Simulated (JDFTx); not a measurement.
CdS (Hawleyite):

```
Cd S
1.0
     0.00000    2.91650    2.91650
     2.91650    0.00000    2.91650
     2.91650    2.91650    0.00000
Cd S
1 1
Direct
  0.00000 0.00000 0.00000
  0.75000 0.75000 0.75000
```

| Item | Value |
| --- | --- |
| Program | JDFTx 1.7.0 (patched build) |
| Task | single point |
| Functional | PBE |
| Potentials or basis | PseudoDojo-SR-PBE-0.5-standard |
| Cutoff | 1388 eV |
| Density cutoff | 5551 eV |
| k mesh | 8 × 8 × 8 |
| Occupations | fermi-dirac, width 0.05 eV |
| Spin | no spin polarisation |

On this cell: largest force zero by symmetry; band gap on the k mesh 1.15 eV, direct.

The same run follows on a disturbed copy (atoms moved at random, drawn with an rms of 0.05 Å):

```
CELL_PARAMETERS angstrom
0.00000 2.91650 2.91650
2.91650 0.00000 2.91650
2.91650 2.91650 0.00000
ATOMIC_POSITIONS crystal
Cd 0.98965 0.02240 0.99660
S 0.74871 0.74711 0.74974
```

What does the disturbed cell give?

The energy moves by +11.0 meV/atom; largest force 0.534 eV/Å; band gap on the k mesh 1.14 eV, direct.

Forces on the atoms (eV/Å):
```
Cd  -0.369  0.249 -0.294
S    0.369 -0.249  0.294
```

Caveats: the empty levels aren't tightly converged; forces may be off by hundredths of an eV/Å (some runs).

Time and hardware: of two timed runs behind this (PBE single point; inputs of 2 atoms), the shorter needed 3.4 min of wall time and the longer 30 min, on one thread of Arm Neoverse V1. Launch command: `jdftx -c 1 -i CdS.in -o CdS.out`. The hosts were shared with other jobs, which can slow a run.
